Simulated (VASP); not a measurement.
# CsBr: relaxed cell and band gap, by functional

CsBr, Pm-3m (no. 221), 2 atoms in the cell.

| Functional | Volume (Å³/atom) | Change from the starting volume (fraction) | Gap, path and mesh (eV) | Time (s) |
|---|---|---|---|---|
| B88 + LYP (libxc) | 46.19 | 0.141 | 3.98 | 60 |
| OPTX + LYP (libxc) | 54.14 | 0.338 | 4.19 | 74 |
| SOGGA11 (libxc) | 60.90 | 0.505 | 4.04 | 137 |
| HCTH/407 (libxc) | 51.67 | 0.277 | 4.09 | 69 |
| RGE2 (libxc) | 42.04 | 0.039 | 4.33 | 56 |
| HTBS (libxc) | 46.14 | 0.140 | 4.39 | 69 |
| B86 with PBE correlation (libxc) | 44.78 | 0.107 | 4.16 | 57 |
| KT2 (libxc) | 35.25 | -0.129 | 4.54 | 54 |

Limits: Spin-orbit coupling is left out, and with elements this heavy it changes the gap.

## Input of the first row

INCAR.step1:
```
PREC = Accurate ; ENCUT = 600
EDIFF = 1E-7 ; ISMEAR = 0
SIGMA = 0.02 ; LREAL = False
LASPH = True ; GGA_COMPAT = False
ALGO = Normal ; NELM = 150
ISIF = 3 ; LWAVE = False
LCHARG = False ; GGA = LIBXC
LIBXC1 = GGA_X_B88 ; LIBXC2 = GGA_C_LYP
IBRION = 2 ; EDIFFG = -0.005
NSW = 60
```

INCAR.step2, as INCAR.step1 but for:
```
- NSW = 60
+ NSW = 40
```

INCAR.step3, as INCAR.step2 but for:
```
- ISIF = 3
- IBRION = 2
- EDIFFG = -0.005
- NSW = 40
+ ISIF = 2
+ NBANDS = 15
```

KPOINTS:
```
k-points
0
Gamma
  5 5 5
```

KPOINTS_OPT:
```
path GXMGRX,MR
8
line-mode
reciprocal
 0.0000000000  0.0000000000  0.0000000000  G
 0.0000000000  0.5000000000  0.0000000000  X

 0.0000000000  0.5000000000  0.0000000000  X
 0.5000000000  0.5000000000  0.0000000000  M

 0.5000000000  0.5000000000  0.0000000000  M
 0.0000000000  0.0000000000  0.0000000000  G

 0.0000000000  0.0000000000  0.0000000000  G
 0.5000000000  0.5000000000  0.5000000000  R

 0.5000000000  0.5000000000  0.5000000000  R
 0.0000000000  0.5000000000  0.0000000000  X

 0.5000000000  0.5000000000  0.0000000000  M
 0.5000000000  0.5000000000  0.5000000000  R
```

POSCAR.step1:
```
CsBr
1.0
    4.3256222200      0.0000000000      0.0000000000
    0.0000000000      4.3256222200      0.0000000000
    0.0000000000      0.0000000000      4.3256222200
Cs Br
1 1
Direct
    0.0000000000      0.0000000000      0.0000000000
    0.5000000000      0.5000000000      0.5000000000
```

Commands (each step's output is kept before the next begins):
```
cat potpaw_PBE.64/Cs_sv/POTCAR potpaw_PBE.64/Br/POTCAR > POTCAR
cp INCAR.step1 INCAR
cp POSCAR.step1 POSCAR
mpirun -np 1 vasp_std > vasp.out
cp CONTCAR POSCAR
rm WAVECAR CHG
cp INCAR.step2 INCAR
mpirun -np 1 vasp_std > vasp.out
cp CONTCAR POSCAR
rm WAVECAR CHG
cp INCAR.step3 INCAR
mpirun -np 1 vasp_std > vasp.out
```

Changes of the last row against the first:
```
(all steps)
- LIBXC1 = GGA_X_B88
- LIBXC2 = GGA_C_LYP
+ LIBXC1 = GGA_XC_KT2
```

VASP 6.6.1 took 60 s on 1 core (Intel Xeon 6975P-C (Granite Rapids)), a shared host.
